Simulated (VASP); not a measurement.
# ZnS, surface energy: which settings are enough?

ZnS, slab, 16 atoms in the cell. PBE; PAW potentials Zn, S (PBE set). VASP 6.6.1.

Wanted: surface energy, atoms not relaxed within 0.02 J/m²; face levels within 0.04 eV.

Crystal: ZnS, P6_3mc; Face: (1 1 0); Starting cell: bulk cell relaxed first with the same functional.

Face levels: vacuum level at each face, counted from the valence top.

The series start from vacuum (Å): 12; k spacing (1/Å): 0.35; Smearing SIGMA (eV): 0.05; Cutoff ENCUT (eV): 360; SCF threshold EDIFF (eV): 1e-6; PREC: Accurate; LREAL: .FALSE.; ALGO: Normal; atomic planes: 4. Each series keeps the choices made before it, and each single choice may use up half of a tolerance. Times cover all steps of a run.

## Vacuum (Å)

| Vacuum (Å) | Surface energy, atoms not relaxed (J/m²) | Face levels, largest deviation (eV) | Time (s) |
|---|---|---|---|
| 5 | 0.739 | 0.090 | 29 |
| 7 | 0.741 | 0.008 | 34 |
| 9 | 0.741 | 0.014 | 40 |
| 12 | 0.741 | 0.000 | 45 |
| 15 | 0.741 | 0.000 | 56 |
| 20 (reference) | 0.741 | 0.000 | 63 |

Chosen: 7, the loosest value from which every tighter one stays within half of the tolerance.

## k spacing (1/Å)

| k spacing (1/Å) | Surface energy, atoms not relaxed (J/m²) | Face levels, largest deviation (eV) | Time (s) |
|---|---|---|---|
| 0.8 | 0.746 | 0.022 | 27 |
| 0.6 | 0.746 | 0.022 | 27 |
| 0.45 | 0.741 | 0.002 | 33 |
| 0.35 | 0.741 | 0.002 | 34 |
| 0.25 | 0.740 | 0.007 | 57 |
| 0.2 (reference) | 0.740 | 0.000 | 106 |

Chosen: 0.45.

## Smearing SIGMA (eV)

| Smearing SIGMA (eV) | Surface energy, atoms not relaxed (J/m²) | Face levels, largest deviation (eV) | Time (s) |
|---|---|---|---|
| 0.2 | 0.741 | 0.000 | 39 |
| 0.1 | 0.741 | 0.000 | 41 |
| 0.05 | 0.741 | 0.000 | 33 |
| 0.02 (reference) | 0.741 | 0.000 | 38 |

Chosen: 0.2.

The looser choice saves no time here (39 s against 38 s for 0.02).

## Cutoff ENCUT (eV)

| Cutoff ENCUT (eV) | Surface energy, atoms not relaxed (J/m²) | Face levels, largest deviation (eV) |
|---|---|---|
| 220 | 0.737 | 0.021 |
| 280 | 0.739 | 0.001 |
| 320 | 0.740 | 0.001 |
| 360 | 0.741 | 0.001 |
| 410 | 0.740 | 0.000 |
| 500 (reference) | 0.740 | 0.000 |

Chosen: 280.

## SCF threshold EDIFF (eV)

| SCF threshold EDIFF (eV) | Surface energy, atoms not relaxed (J/m²) | Face levels, largest deviation (eV) |
|---|---|---|
| 0.001 | 0.739 | 0.043 |
| 0.0001 | 0.739 | 0.027 |
| 1e-5 | 0.739 | 0.001 |
| 1e-6 | 0.739 | 0.000 |
| 1e-7 (reference) | 0.739 | 0.000 |

Chosen: 1e-5.

## PREC

| PREC | Surface energy, atoms not relaxed (J/m²) | Face levels, largest deviation (eV) | Time (s) |
|---|---|---|---|
| Accurate | 0.739 | 0.000 | 21 |
| Normal | 0.740 | 0.001 | 13 |

Chosen: Normal, the fastest of those that stay within half of the tolerance.

## LREAL

| LREAL | Surface energy, atoms not relaxed (J/m²) | Face levels, largest deviation (eV) | Time (s) |
|---|---|---|---|
| .FALSE. | 0.740 | 0.000 | 13 |
| Auto | 0.740 | 0.000 | 13 |

Chosen: .FALSE.; no other choice that stays within half of the tolerance saves 30 % of the time.

## ALGO

| ALGO | Surface energy, atoms not relaxed (J/m²) | Face levels, largest deviation (eV) | Time (s) |
|---|---|---|---|
| Normal | 0.740 | 0.000 | 13 |
| Fast | 0.740 | 0.001 | 12 |
| All | 0.740 | 0.002 | 13 |

Chosen: Normal.

## Atomic planes

| Atomic planes | Surface energy, atoms not relaxed (J/m²) | Face levels, largest deviation (eV) | Time (s) |
|---|---|---|---|
| 3 | 0.777 | 0.005 | 9.7 |
| 4 | 0.740 | 0.004 | 13 |
| 6 (reference) | 0.746 | 0.000 | 22 |

Chosen: 4.

Also changed on the way: k-point spacing in the plane (1/Å): from 0.35 to 0.45.

## All choices together

| Input | Surface energy, atoms not relaxed (J/m²) | Face levels, largest deviation (eV) | Time (s) |
|---|---|---|---|
| chosen settings | 0.740 | 0.006 | 13 |
| reference settings throughout | 0.748 | 0.000 | 769 |

The tolerance is met.

Values of the reference run: Face levels: 5.5, 5.5 eV.

## The input

INCAR.step1:
```
PREC = Normal
ENCUT = 280
EDIFF = 1E-5
ISMEAR = 0
SIGMA = 0.2
LREAL = F
LASPH = T
ALGO = Normal
NELM = 120
LWAVE = F
LCHARG = F
GGA = PE
KPAR = 8
```

INCAR.step2, as INCAR.step1 but for:
```
- KPAR = 8
+ LVHAR = T
+ LVACPOTAV = T
+ LDIPOL = T
+ IDIPOL = 3
+ DIPOL = 0.5 0.5 0.5
```

KPOINTS.step1:
```
Automatic mesh
0
Gamma
  3 3 28
  0 0 0
```

KPOINTS.step2:
```
Automatic mesh
0
Gamma
  3 3 1
  0 0 0
```

POSCAR.step1:
```
ZnS
1.0
    6.3040855974      0.0000000000      0.0000000000
    0.0000000000      6.6584154351      0.0000000000
    0.0000000000      3.3292077175      1.9221189719
Zn S
2 2
Direct
    0.5000000000      0.6666666700      0.0000000000
    0.0000000000      0.3333333300      0.0000000000
    0.8745168149      0.6666666700      0.0000000000
    0.3745168149      0.3333333300      0.0000000000
```

POSCAR.step2:
```
ZnS
1.0
    6.3040855974      0.0000000000      0.0000000000
    0.0000000000      6.6584154351      0.0000000000
    0.0000000000      0.0000000000     12.7663569158
Zn S
8 8
Direct
    0.5000000000      0.9166666700      0.2741580878
    0.0000000000      0.5833333300      0.2741580878
    0.5000000000      0.4166666700      0.4247193626
    0.0000000000      0.0833333300      0.4247193626
    0.5000000000      0.9166666700      0.5752806374
    0.0000000000      0.5833333300      0.5752806374
    0.5000000000      0.4166666700      0.7258419122
    0.0000000000      0.0833333300      0.7258419122
    0.8745168149      0.9166666700      0.2741580878
    0.3745168149      0.5833333300      0.2741580878
    0.8745168149      0.4166666700      0.4247193626
    0.3745168149      0.0833333300      0.4247193626
    0.8745168149      0.9166666700      0.5752806374
    0.3745168149      0.5833333300      0.5752806374
    0.8745168149      0.4166666700      0.7258419122
    0.3745168149      0.0833333300      0.7258419122
```

Commands (each step's output is kept before the next begins):
```
cat potpaw_PBE.64/Zn/POTCAR potpaw_PBE.64/S/POTCAR > POTCAR
cp INCAR.step1 INCAR
cp KPOINTS.step1 KPOINTS
cp POSCAR.step1 POSCAR
mpirun -np 8 vasp_std > vasp.out
rm WAVECAR CHG
cp INCAR.step2 INCAR
cp KPOINTS.step2 KPOINTS
cp POSCAR.step2 POSCAR
mpirun -np 8 vasp_std > vasp.out
```

Limits: The face is cut as in the bulk; no reconstruction is tried; the program found no field-free region, so the vacuum level is rough; the atoms keep their starting positions, so the number serves for convergence, not as the relaxed result; band edges are those on the mesh, and even and odd meshes hold different points.

The chosen input took VASP 6.6.1 13 s on 8 cores (AMD EPYC 9R14 (Zen 4)), a shared host.
